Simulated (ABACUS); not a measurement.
Crystal: CuAu.

```
Au Cu
1.0
     2.81075    0.00000    0.00000
     0.00000    2.81075    0.00000
     0.00000    0.00000    3.68500
Au Cu
1 1
Direct
  0.00000 0.00000 0.00000
  0.50000 0.50000 0.50000
```

| Item | Value |
| --- | --- |
| Program | ABACUS 3.10.1 |
| Task | single point |
| Functional | PBE |
| Potentials or basis | PseudoDojo NC SR 0.4.1 PBE standard |
| Cutoff | 1252 eV |
| Density cutoff | 5007 eV |
| Basis | plane waves |
| k mesh | 9 × 9 × 7 |
| Occupations | fermi-dirac, width 0.05 eV |
| Spin | no spin polarisation |

On this cell: largest force under 0.003 eV/Å; band gap on the k mesh none (metal or under the smearing width).

The same run follows on a disturbed copy (atoms moved at random, drawn with an rms of 0.05 Å):

```
Au Cu
1.0
     2.81075    0.00000    0.00000
     0.00000    2.81075    0.00000
     0.00000    0.00000    3.68500
Au Cu
1 1
Direct
  0.99294 0.00315 0.98443
  0.49656 0.48971 0.49476
```

Q: What changes?

A: The energy (extrapolated to zero smearing) moves by +4.0 meV/atom; largest force 0.309 eV/Å; band gap on the k mesh none (metal or under the smearing width).

Forces on the atoms (eV/Å):
```
Au   0.036 -0.135  0.275
Cu  -0.036  0.135 -0.275
```

Of two timed runs behind this (PBE single point; inputs of 2 atoms), the shorter took 12 s of wall time and the longer 51 s, on 4 MPI ranks of Intel Xeon 6975P-C (Granite Rapids). Launch command: `OMP_NUM_THREADS=1 mpirun -np 4 abacus > log`. The hosts were shared with other jobs, which can slow a run.
